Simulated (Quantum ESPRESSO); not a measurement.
Crystal: BiO.

```xyz
2
Lattice="1.9999 1.1546 3.1223 -1.9999 1.1546 3.1223 0.0000 -2.3093 3.1223" Properties=species:S:1:pos:R:3 pbc="T T T"
Bi    0.0000    0.0000    0.0681
O     0.0000    0.0000    2.5078
```

The cell comes from a database or a generator and needn't be the stable form of this composition.

```yaml
Program: Quantum ESPRESSO 7.5
Task: single point
Functional: PBEsol
Potentials_or_basis: PseudoDojo 0.4.1 SR PBEsol standard
Cutoff: 1143 eV
Density_cutoff: 4572 eV
k_mesh: 8 × 8 × 8
Occupations: fermi-dirac, width 0.05 eV
Spin: no spin polarisation
```

On this cell: pressure -2.6 GPa; largest force 0.035 eV/Å; band gap on the k mesh none (metal or under the smearing width).

The same run follows on a disturbed copy (atoms moved at random, drawn with an rms of 0.05 Å):

```
Bi O
1.0
     1.99990    1.15464    3.12233
    -1.99990    1.15464    3.12233
     0.00000   -2.30928    3.12233
Bi O
1 1
Direct
  0.01275 0.01341 0.99617
  0.26991 0.27340 0.26041
```

Q: What does the disturbed cell give?

A: The energy (extrapolated to zero smearing) moves by +0.1 meV/atom; pressure -2.6 GPa; largest force 0.040 eV/Å; band gap on the k mesh none (metal or under the smearing width).

Forces on the atoms (eV/Å):
```
Bi  -0.007 -0.017  0.035
O    0.007  0.017 -0.035
```

Stress tensor (GPa, compression positive):
```
-2.73 -0.03 -0.04
-0.03 -2.56 -0.10
-0.04 -0.10 -2.57
```

Caveats: spin-orbit coupling is left out, which moves the levels of the heavy elements; an odd number of electrons without spin polarisation forces a metal; a magnetic or distorted state may lie lower.

Cost: of two timed runs behind this (PBEsol single point; inputs of 2 atoms), the shorter took 44 s of wall time and the longer 2.1 min, on 2 MPI ranks of AMD EPYC 7R43 (Zen 3). Launch command of the longer: `OMP_NUM_THREADS=1 mpirun -n 2 pw.x -nk 2 -in pw.in > pw.out`. The hosts were shared with other jobs, which can slow a run.
